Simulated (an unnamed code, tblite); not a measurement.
## A script for ZnH₂O₂ (GFN2-xTB)

These are simulated results from tblite 0.8.0, not measurements. The cell began as a database structure and was relaxed with r2SCAN+rVV10 in plane waves (unnamed code). It may be hypothetical. All runs are without spin polarisation.

The symmetry is P-3m1 (No. 164, trigonal); conventional cell a = 3.174 Å, c = 4.524 Å, 7.90 Å³ an atom. Zn is surrounded by 6 O at 2.10 Å; H is surrounded by 1 O at 0.96 Å; O is surrounded by 1 H at 0.96 Å and 3 Zn at 2.10 Å.

tblite solves periodic systems at the zone centre alone, so the script builds a cluster of 3×3×2 conventional cells (90 atoms), which folds in a coarse mesh of k points.

run.py reads:

```python
import json
from ase import Atoms
from ase.build import make_supercell
from ase.units import Bohr, GPa, Hartree
from tblite.interface import Calculator

atoms = Atoms(['Zn', 'H', 'H', 'O', 'O'],
              cell=[[2.7488169, -1.58724288, 0.0393579], [2.7488169, 1.58724288, 0.0393579], [-0.06463976, 0.0, 4.52390021]],
              scaled_positions=[[1.0720654, -0.0720654, 0.0], [0.738736553, 0.594605753, 0.441429758], [0.405394247, 0.261263447, 0.558570242], [0.738744298, 0.594613498, 0.228210466], [0.405386502, 0.261255702, 0.771789534]],
              pbc=True)
cluster = make_supercell(atoms, [[3, 0, 0], [-3, 3, 0], [0, 0, 2]])
calc = Calculator('GFN2-xTB', cluster.numbers, cluster.positions / Bohr, lattice=cluster.cell[:] / Bohr, periodic=cluster.pbc)
calc.set('temperature', 0.02 / Hartree)
calc.set('max-iter', 150)
res = calc.singlepoint()
levels = res.get('orbital-energies') * Hartree
nv = round(res.get('orbital-occupations').sum() / 2)
cells = len(cluster) // len(atoms)
out = {'energy_per_cell': res.get('energy') * Hartree / cells, 'homo': levels[nv - 1], 'lumo': levels[nv],
       'stress': (-res.get('virial') * Hartree / cluster.get_volume() / GPa).tolist(), 'charges': res.get('charges')[:len(atoms)].tolist(), 'electrons': 2 * nv / cells}
json.dump(out, open('results.json', 'w'))
for key, value in out.items():
    print(key, value)
```

Command: `python run.py`.

Output:

```
------------------------------------------------------------
  cycle        total energy    energy error   density error
------------------------------------------------------------
      1     -166.9615654247  -1.6765660E+02   3.8252784E-01
      2     -176.5907887643  -9.6292233E+00   3.7588293E-01
      3     -176.7798507381  -1.8906197E-01   3.2854976E-01
      4     -176.6942301702   8.5620568E-02   5.3501541E-02
      5     -176.8030520477  -1.0882188E-01   5.8040018E-02
      6     -176.8687239654  -6.5671918E-02   1.3300633E-02
      7     -176.8725540780  -3.8301126E-03   2.2423952E-03
      8     -176.8726821667  -1.2808866E-04   3.0738632E-04
      9     -176.8726838662  -1.6995156E-06   1.3270668E-04
     10     -176.8726840065  -1.4031573E-07   1.0683883E-04
     11     -176.8726841717  -1.6519817E-07   6.5361445E-05
     12     -176.8726842723  -1.0064119E-07   3.8577397E-06
------------------------------------------------------------

energy_per_cell -267.38616049449524
homo -13.455627680582664
lumo -11.472073913390288
stress [[-4.869171257196166, -0.00013345433692008339, -0.07651834883463732], [-0.00013345433692000557, -4.873269754775231, -2.051984087090526e-06], [-0.07651834883463725, -2.0519840869629287e-06, 0.2734905250323825]]
charges [0.4006494017057154, 0.32527159764652835, 0.3252716554953685, -0.5255967148520821, -0.5255967187298474]
electrons 16.0
```

The cycle table is in hartree for the whole cluster, and the lines after it are in eV (the energy for one cell). The printed stress is in GPa and positive in compression, and the pressure is its mean diagonal.

GFN2-xTB gives a gap of 1.98 eV. On the same cell, plane-wave PBE (unnamed code, 12×12×6 k points and the special points) gives a gap of 2.61 eV and r2SCAN a gap of 3.20 eV; on shared hosts these took about 8 and 21 core-seconds on the 5-atom cell. Semilocal gaps usually lie below measured ones. xTB was fitted to molecules, so gaps, charges and pressures of solids can be far off, and the gap also depends on the size of the cluster.

The same script was run on cells scaled at fixed shape and fractional coordinates:

```csv
volume (Å³/atom),energy (meV/atom),"pressure (GPa, positive in compression)",gap (eV)
6.95,21.8,11.92,2.69
7.42,-0.1,3.30,2.31
7.90,0.0,-3.16,1.98
8.37,16.9,-8.15,1.70
8.84,47.1,-12.16,1.45
```

A Birch-Murnaghan fit puts the minimum at 7.65 Å³/atom, 3.1 % below the given cell, with a bulk modulus of 105 GPa at fixed shape.

xTB was fitted mostly to molecules, and a small cluster samples few k points, so gaps, pressures and kinks along a curve can be far from a solid's.
